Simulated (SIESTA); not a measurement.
Cd2SeS:

```
CELL_PARAMETERS angstrom
4.29765 0.00000 0.00000
-2.14883 3.72188 0.00000
0.00000 0.00000 7.00787
ATOMIC_POSITIONS crystal
Cd 0.33333 0.66667 0.00964
Cd 0.00000 0.00000 0.49023
Se 0.33333 0.66667 0.62575
S 0.00000 0.00000 0.12238
```

The cell comes from a database or a generator and needn't be the stable form of this composition.

```yaml
Program: SIESTA 5.4.2
Task: single point
Functional: PBE
Potentials_or_basis: PseudoDojo 0.4 standard (PBE files)
Basis: DZP (energy shift 0.003 Ry; two zetas on semicore shells)
Grid_cutoff: 800 Ry
Energy_shift: 0.003 Ry
k_mesh: 7 × 7 × 4
Occupations: fermi-dirac, width 0.05 eV
Spin: no spin polarisation
```

On this cell: pressure -0.2 GPa; largest force 0.074 eV/Å; band gap on the k mesh 0.88 eV, direct.

The same run follows on a disturbed copy (atoms moved at random, drawn with an rms of 0.05 Å):

```xyz
4
Lattice="4.2977 0.0000 0.0000 -2.1488 3.7219 0.0000 0.0000 0.0000 7.0079" Properties=species:S:1:pos:R:3 pbc="T T T"
Cd   -0.0287    2.4756    0.0868
Cd   -0.0162    0.0098    3.4753
Se    0.0503    2.4690    4.3747
S     0.0440   -0.0182    0.8494
```

What changes?

The energy moves by +9.0 meV/atom; pressure 0.0 GPa; largest force 0.519 eV/Å; band gap on the k mesh 0.88 eV, direct.

Forces in eV/Å, atoms in the order of the input:
```
Cd   0.332 -0.089 -0.049
Cd   0.370 -0.098 -0.350
Se  -0.363  0.091  0.234
S   -0.338  0.097  0.165
```

Stress tensor (GPa, compression positive):
```
 0.35  0.18 -0.70
 0.18  0.48  0.19
-0.70  0.19 -0.92
```

Caveats: the basis of atomic orbitals isn't converged, which shifts pressures, moduli and gaps.

Cost: of two timed runs behind this (PBE single point; inputs of 4 atoms), the shorter needed 48 s of wall time and the longer 52 s, on one thread of Intel Xeon 6975P-C (Granite Rapids). Launch command of the longer: `siesta Cd2SeS.fdf > Cd2SeS.out 2>&1`. The hosts were shared, so the times are rough.
